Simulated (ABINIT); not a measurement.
Moving the functional in TiTeSe

The structure is trigonal, space group P3m1 (No. 156). The conventional cell has a = 3.685 Å, b = 3.685 Å, c = 6.635 Å, α = 90.00°, β = 90.00°, γ = 120.00°. Around Te (site symmetry 3m) lie 3 Ti at 2.79 Å. Around Se (site symmetry 3m) lie 3 Ti at 2.54 Å. Around Ti (site symmetry 3m) lie 3 Se at 2.54 Å and 3 Te at 2.79 Å.

The cell comes from a database or a generator and needn't be the stable form of this composition.

Kept alike: task band structure; k mesh 8 × 8 × 4; occupations fermi-dirac, width 0.05 eV; no spin polarisation. Program: ABINIT, potentials by row: JTH PAW LDA v2.0 (LDA); PseudoDojo NC SR PBEsol v0.4.1 standard (PBEsol). Cutoffs run from 408 to 1170 eV. The mesh is that of the run's cell of 3 atoms. No spin-orbit coupling.

| functional | pressure (GPa) |
| --- | --- |
| LDA | -4.48 |
| PBEsol | -2.61 |

Pressure is positive in compression; the values hold the error of the finite cutoff, so their zero can differ a little from the energy's minimum. For a metal such a mesh leaves the last digits unconverged. Runs of this series that gave no sound value for these columns are left out.

The pressure runs from -4.48 (LDA) to -2.61 GPa (PBEsol).

Wall time of the runs with 3 atoms in the input: LDA band structure, 61 s; PBEsol band structure, 11 min. They ran on one thread of Arm Neoverse V2. Launch command: `abinit run.abi > log 2>&1`. This isn't a like-for-like benchmark. The hosts were shared with other jobs.
